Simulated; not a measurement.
# CeI4O12: which input changes reach the field gradients?

Cell: a structure deposited in the COD, its atoms then relaxed with PBE in this cell.

Space group P4_2/n:1 (No. 86); a = 9.9000, c = 5.3200 Å.

```
site  Wyckoff  site symmetry       x       y       z
  Ce       2b           -4..  0.0000  0.0000  0.5000
   I       8g              1  0.2764  0.9967  0.0344
 O11       8g              1  0.1956  0.9119  0.3032
 O19       8g              1  0.1527  0.9228  0.8079
 O27       8g              1  0.4124  0.8761  0.9893
```

One atom of each set is listed.

Reference run. All values are calculated (DFT, PBE, plane waves and PAW, scalar-relativistic, 420 eV cutoff, Γ-centred 2×2×4 k-points, Fermi–Dirac smearing 0.02 eV), not measured.

It gives V_zz (10²¹ V/m²) I -50.6 (η 0.28), O11 14.54 (η 0.18), Ce -5.17 (η 0.00), among others. Each of these runs changes the input as listed (caps on SCF iterations aside):

A. basis.ecutwfc: not typed → 520 ev
B. hamiltonian.xc: pbe → lda; scf.occupations.width: 0.02 → not typed; scf.occupations.method: fermi_dirac → tetrahedron

**Question.** Which of these changes matter for the gradients?

**Answer.** 

```csv
run,I V_zz (η),O11 V_zz (η),Ce V_zz (η),"largest change of a gradient tensor, all atoms",note
A,–,–,–,–,refused: unknown unit factor `ev` — a unit is read by its exact case: `eV` is a unit here
B,-49.3 (0.29),14.13 (0.16),-5.34 (0.00),1.27,converged; another functional
```

Run B moves a gradient tensor by up to 1.27, on I (V_zz from -50.6 to -49.3); against its own size the tensor moves most on O27 among sites above 0.3 (by 0.47, V_zz from 13.69 to 13.22). Run A holds a cutoff in the wrong unit.

Run B changes hamiltonian.xc, scf.occupations together, so the table can't tell their shares apart.

On the reference run: Without spin–orbit coupling the gradients at and beside Ce and I can be off by some per cent, at some sites by more. The database positions were far from equilibrium, so the relaxed structure may not be the compound's real one.
